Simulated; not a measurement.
# LDA, PBE, PBEsol and r²SCAN on BN

```yaml
crystal:
  lattice:
    - [0.00000, 1.80750, 1.80750]
    - [1.80750, 0.00000, 1.80750]
    - [1.80750, 1.80750, 0.00000]
  atoms:
    - { symbol: B, position: [0.00000, 0.00000, 0.00000] }
    - { symbol: N, position: [0.75000, 0.75000, 0.75000] }
```

Atoms are numbered in the order listed.

The cell is COD entry 9008834, as deposited and not checked against the literature; nothing was relaxed.

One fixed cell is solved with several functionals by all-electron LAPW, scalar-relativistically. A positive pressure means that the functional wants a larger cell.

Sampling and basis: a Γ-centred 13×13×13 k mesh, Fermi–Dirac smearing of 0.03 eV, basis error target 1 meV/atom, no spin polarisation.

```csv
setting,P (GPa),gap over the k mesh and a high-symmetry path (eV),"lowest level at Γ above −25 eV, from the valence-band top or, without a gap, the Fermi level (eV)"
PBE,3.03,4.47,-20.23
LDA,-10.85,4.35,-20.07
PBEsol,-2.93,4.28,-20.25
r²SCAN,-1.67,4.99,-21.29
```

Time and hardware: 4 timed runs behind this (inputs of 2 atoms) took 10 to 13 s of wall time each, on one thread of AMD EPYC 7R43 (Zen 3), where recorded. Some hosts were shared with other jobs. The program was a development build.
